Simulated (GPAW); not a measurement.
Runs of GPAW 26.7.0 on NbRu. Symmetry: P4/mmm, No. 123, tetragonal system. Conventional cell: a = 3.000 Å, b = 3.000 Å, c = 3.380 Å, α = 90.00°, β = 90.00°, γ = 90.00°. Around Ru (site symmetry 4/mmm) lie 8 Nb at 2.71 Å and 4 Ru at 3.00 Å. Nb (site symmetry 4/mmm) is surrounded by 8 Ru at 2.71 Å and 4 Nb at 3.00 Å. 

```tsv
task	level	potentials or basis	cell	k mesh	optimizer	fmax	max steps	convergence	band path	gap on the mesh (eV)	pressure (GPa)	relaxed volume (Å³/atom)
single point	PBEsol	PAW data sets generated in the run's folder for this functional, pw	atoms moved at random, drawn with an rms of 0.05 Å	9 × 9 × 8	-	-	-	-	-	none	4.3	-
single point	PBEsol	PAW data sets generated in the run's folder for this functional, pw	as given	9 × 9 × 8	-	-	-	-	-	none	(a)	-
relaxation of cell and atoms	PBEsol	PAW data sets generated in the run's folder for this functional, pw	relaxed	8 × 8 × 7	BFGS	0.02 eV/Å	60	density=1e-05 forces=0.0001	-	none	-0.1	(b)
relaxation of cell and atoms	PBEsol+D3(BJ)	PAW data sets generated in the run's folder for this functional, pw	relaxed	8 × 8 × 7	BFGS	0.02 eV/Å	60	density=1e-05 forces=0.0001	-	none	0.0	14.98
relaxation of cell and atoms	PBEsol+D3	PAW data sets generated in the run's folder for this functional, pw	relaxed	8 × 8 × 7	BFGS	0.02 eV/Å	60	density=1e-05 forces=0.0001	-	none	0.1	15.04
band structure	LDA	the program's PAW data sets (release 1.2.1) made for this functional, pw	as given	7 × 7 × 6	-	-	-	-	GXMGZRAZ,XR,MA	-	-1.8	-
```

Alike in all rows: no spin polarisation; cutoff (eV) 600; smearing fermi-dirac 0.05 eV.

Q: Estimate the missing entries.

A: (a) 3.7; (b) 15.41.

Caveats: the real-space grid changes only in steps as the cell moves (some runs); pairwise dispersion overbinds metals, which lowers pressure and volume (some runs).

A k mesh can miss the band edges, and the runs leave out spin-orbit coupling on Nb, Ru.

A gap of «none» marks a metal or a gap under the smearing width.

Wall-clock times with 2 atoms in the input: LDA band structure, 40 s; PBEsol single point (2 runs), 38 s to 2.4 min each; PBEsol cell relaxation, 1.9 min; PBEsol+D3 cell relaxation, 1.9 min; PBEsol+D3(BJ) cell relaxation, 2 min. They ran on one thread of Arm Neoverse V2. This isn't a like-for-like benchmark. The hosts were shared, so the times are rough.
